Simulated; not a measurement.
The system is SnS2.

```xyz
6
Lattice="3.6758 0.0000 0.0000 -1.8379 3.1834 0.0000 0.0000 0.0000 12.3389" Properties=species:S:1:pos:R:3 pbc="T T T"
Sn    1.8379    1.0611    1.5425
Sn    0.0000    2.1223    7.7120
S     0.0000    0.0000    6.2508
S     0.0000    0.0000    0.0813
S     0.0000    2.1223    3.0034
S     1.8379    1.0611    9.1728
```

Measurements of this composition are mostly on another form, of space group No. 164.

| Quantity | Value |
| --- | --- |
| Program | unnamed code |
| Task | single point |
| Functional | PBE |
| Potentials or basis | built-in PAW |
| Cutoff | 420 eV (not typed: the program's choice for these potentials) |
| k mesh | 8 × 8 × 3 |
| Occupations | fermi-dirac, width 0.05 eV |
| Spin | no spin polarisation |

On this cell: pressure 2.2 GPa; largest force 0.232 eV/Å; band gap on the k mesh 1.41 eV, indirect (least direct gap 1.64 eV).

The same run follows on a disturbed copy (atoms moved at random, drawn with an rms of 0.05 Å):

```
Sn S
1.0
     3.67585    0.00000    0.00000
    -1.83792    3.18338    0.00000
     0.00000    0.00000   12.33895
Sn S
2 4
Direct
  0.64686 0.32329 0.12556
  0.32850 0.66170 0.62293
  0.98899 0.98303 0.50954
  0.99401 0.98204 0.00460
  0.33943 0.66604 0.24321
  0.67166 0.33933 0.74538
```

Q: What does the disturbed cell give?

A: The energy moves by +9.7 meV/atom; pressure 2.2 GPa; largest force 1.039 eV/Å; band gap on the k mesh 1.36 eV, indirect (least direct gap 1.60 eV).

Forces on the atoms (eV/Å):
```
Sn   0.415  0.018 -0.412
Sn   0.044 -0.056  1.036
S    0.015  0.204 -0.843
S   -0.164  0.093  0.064
S   -0.254 -0.108  0.357
S   -0.055 -0.151 -0.203
```

Stress tensor (GPa, compression positive):
```
 2.25 -0.05 -0.23
-0.05  2.13 -0.84
-0.23 -0.84  2.37
```

Caveats: odd divisions of the mesh miss points on the zone boundary, where band edges often lie, so the gap on the mesh can be too wide; spin-orbit coupling is left out, which moves the levels of the heavy elements; this functional lacks dispersion, which binds the layers, so the pressure and a relaxed spacing across them are unreliable (some runs).

A k mesh can miss the band edges.

Of two timed runs behind this (PBE single point; inputs of 6 atoms), the shorter took 3.2 s of wall time and the longer 14 s, on 2 threads of AMD EPYC 7R43 (Zen 3). Launch command: `dft run input.yaml --threads 2 --pin off --max-ram 5120MiB --backend cpu --events-out ev --progress --plain --runs-dir out`. The hosts were shared with other jobs. The program was a development build.
